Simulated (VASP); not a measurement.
# Settings for InAs: relaxation of the atoms

InAs, P1 (no. 1), 8 atoms in the cell. PBEsol, relaxation of the atoms; PAW potentials In_d, As (PBE set). VASP 6.6.1.

Wanted: energy within 1 meV/atom; two shortest distances of each atom within 0.01 Å.

POSCAR:
```
InAs
1.0
    6.0360000000      0.0000000000      0.0000000000
    0.0000000000      6.0360000000      0.0000000000
    0.0000000000      0.0000000000      6.0360000000
In As
4 4
Direct
    0.0074040000      0.0047670000      0.0010260000
    0.4884790000      0.5057290000      0.0023570000
    0.4972740000      0.0020070000      0.5014180000
    0.0068130000      0.4956630000      0.5035080000
    0.7449840000      0.7434670000      0.7416990000
    0.2603110000      0.2457930000      0.7438760000
    0.2444620000      0.7423850000      0.2473270000
    0.7502740000      0.2601900000      0.2587890000
```

The series start from Force threshold EDIFFG (eV/Å): -0.02; Electronic threshold EDIFF (eV): 1e-6; Relaxation method: conjugate gradient, POTIM 0.5; Mixing and least electronic steps: default. Each series keeps the choices made before it, and each single choice may use up half of a tolerance.

## Force threshold EDIFFG (eV/Å)

| Force threshold EDIFFG (eV/Å) | Energy less reference (meV/atom) | Two shortest distances of each atom, largest deviation (Å) | Time (s) |
|---|---|---|---|
| -0.1 | 0.4 | 0.012 | 29 |
| -0.05 | 0.3 | 0.005 | 34 |
| -0.03 | 0.0 | 0.001 | 70 |
| -0.02 | 0.0 | 0.001 | 59 |
| -0.01 | 0.0 | 0.001 | 96 |
| -0.005 | 0.0 | 0.001 | 72 |
| -0.002 (reference) | 0.0 | 0.000 | 76 |

Chosen: -0.05, the loosest value from which every tighter one stays within half of the tolerance.

## Electronic threshold EDIFF (eV)

| Electronic threshold EDIFF (eV) | Energy less reference (meV/atom) | Two shortest distances of each atom, largest deviation (Å) | SCF iterations | Time (s) |
|---|---|---|---|---|
| 0.001 | 0.0 | 0.002 | 33 | 24 |
| 0.0001 | 0.0 | 0.002 | 36 | 27 |
| 1e-5 | 0.0 | 0.001 | 39 | 27 |
| 1e-6 | 0.0 | 0.000 | 44 | 34 |
| 1e-7 (reference) | 0.0 | 0.000 | 53 | 32 |

Chosen: 0.001.

## Relaxation method

| Relaxation method | Energy less reference (meV/atom) | Two shortest distances of each atom, largest deviation (Å) | SCF iterations |
|---|---|---|---|
| conjugate gradient, POTIM 0.5 | 0.0 | 0.000 | 33 |
| conjugate gradient, POTIM 0.2 | 0.0 | 0.002 | 53 |
| conjugate gradient, POTIM 1.0 | -0.1 | 0.003 | 66 |
| quasi-Newton, POTIM 0.5 | 0.0 | 0.003 | 22 |
| quasi-Newton, POTIM 0.3, 10 steps kept | 0.0 | 0.002 | 32 |
| quasi-Newton, POTIM 0.5, at least 5 electronic steps | 0.0 | 0.001 | 24 |
| damped dynamics, POTIM 0.2, SMASS 0.4 | -0.1 | 0.002 | 39 |
| damped dynamics, POTIM 0.4, SMASS 0.8 | -0.2 | 0.003 | 41 |
| velocity quench, POTIM 0.1 | -0.1 | 0.002 | 29 |

Chosen: quasi-Newton, POTIM 0.5; it ran faster than the first row here, though the host's load varied.

## Mixing and least electronic steps

| Mixing and least electronic steps | Energy less reference (meV/atom) | Two shortest distances of each atom, largest deviation (Å) | SCF iterations | Time (s) |
|---|---|---|---|---|
| default | 0.0 | 0.000 | 22 | 15 |
| MAXMIX 40 | 0.0 | 0.001 | 23 | 15 |
| NELMIN 4 | 0.0 | 0.002 | 21 | 13 |
| NELMIN 4, MAXMIX 40 | 0.0 | 0.002 | 21 | 13 |
| ALGO Fast | 0.0 | 0.003 | 27 | 17 |

Chosen: default; no other choice that stays within half of the tolerance saves 30 % of the time.

## All choices together

| Input | Energy less reference (meV/atom) | Two shortest distances of each atom, largest deviation (Å) | Time (s) |
|---|---|---|---|
| program defaults (naive) | 0.3 | 0.006 | 20 |
| chosen settings | 0.3 | 0.009 | 15 |
| reference settings throughout | 0.0 | 0.000 | 87 |

The tolerance is met.

## The input

INCAR:
```
ALGO = Normal
EDIFF = 0.001
EDIFFG = -0.05
ENCUT = 300
GGA = PS
IBRION = 1
ISIF = 2
ISMEAR = 0
KPAR = 4
LASPH = True
LCHARG = False
LREAL = False
LWAVE = False
NELM = 100
NSW = 150
POTIM = 0.5
PREC = Normal
SIGMA = 0.05
```

KPOINTS:
```
k-points
0
Gamma
  3 3 3
```

Commands:
```
cat potpaw_PBE.64/In_d/POTCAR potpaw_PBE.64/As/POTCAR > POTCAR
mpirun -np 4 vasp_std > vasp.out
```

The naive input happens to agree within the tolerance here, in 20 s.

Limits: the start was distorted on purpose (atoms moved at random), so the space group given is the start's and not the crystal's.

The chosen input took VASP 6.6.1 15 s on 4 cores (Intel Xeon 6975P-C (Granite Rapids)), a shared host.

## An input that fails: ionic step far too long

VASP's message: internal error in: us.F  at line: 1398 internal ERROR SETYLM_AUG: 14 -25 48 48 13 1 -26 If you are not a developer, you should not encounter this problem. Please submit a bug report.

Changes against the starting input:
```
- NELM = 100
- IBRION = 2
- NSW = 150
- POTIM = 0.5
+ NELM = 60
+ IBRION = 3
+ NSW = 30
+ POTIM = 5.0
+ SMASS = 0.4
```
